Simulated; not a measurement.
Crystal: AlAs.

```
CELL_PARAMETERS angstrom
0.00000 2.83040 2.83040
2.83040 0.00000 2.83040
2.83040 2.83040 0.00000
ATOMIC_POSITIONS crystal
As 0.75000 0.75000 0.75000
Al 0.00000 0.00000 0.00000
```

| Property | Result |
| --- | --- |
| Program | unnamed code |
| Task | relaxation of cell and atoms |
| Functional | PBE |
| Potentials or basis | PseudoDojo stringent (PBE files) |
| Cutoff | 1415 eV |
| Density cutoff | 5660 eV |
| k mesh | 8 × 8 × 8 |
| Occupations | cold, width 0.005 eV |
| Spin | no spin polarisation |

At the start: volume 22.67 Å³/atom.

Where does the relaxation end?

It ends after 6 steps and the volume is 23.50 Å³/atom (+3.6 %); space group F-43m (No. 216, to 0.05 Å).

The path:
| step | energy change (eV) | largest force (eV/Å) | volume (Å³) |
| --- | --- | --- | --- |
| 1 | 0.0000 | 0.0000 | 45.35 |
| 2 | -0.0120 | 0.0000 | 46.76 |
| 3 | -0.0121 | 0.0000 | 46.93 |
| 4 | -0.0128 | 0.0000 | 46.93 |
| 5 | -0.0129 | 0.0000 | 46.99 |
| 6 | -0.0129 | 0.0000 | 46.99 |

Final structure:
```
As Al
1.0
     0.00000    2.86413    2.86413
     2.86413    0.00000    2.86413
     2.86413    2.86413    0.00000
As Al
1 1
Direct
  0.75000 0.75000 0.75000
  0.00000 0.00000 0.00000
```

Caveat: the plane-wave basis is chosen anew once the cell has moved, so the energies of steps on either side of that aren't comparable.

The PBE cell relaxation behind this (2 atoms in its input) took 38 s of wall time on one thread of Arm Neoverse V2, with a peak memory of 0.4 GiB. Launch command: `dft run input.yaml --threads 1 --pin off --max-ram 2560MiB --backend cpu --events-out ev --progress --plain --runs-dir out`. The host was shared, and the program was a development build.
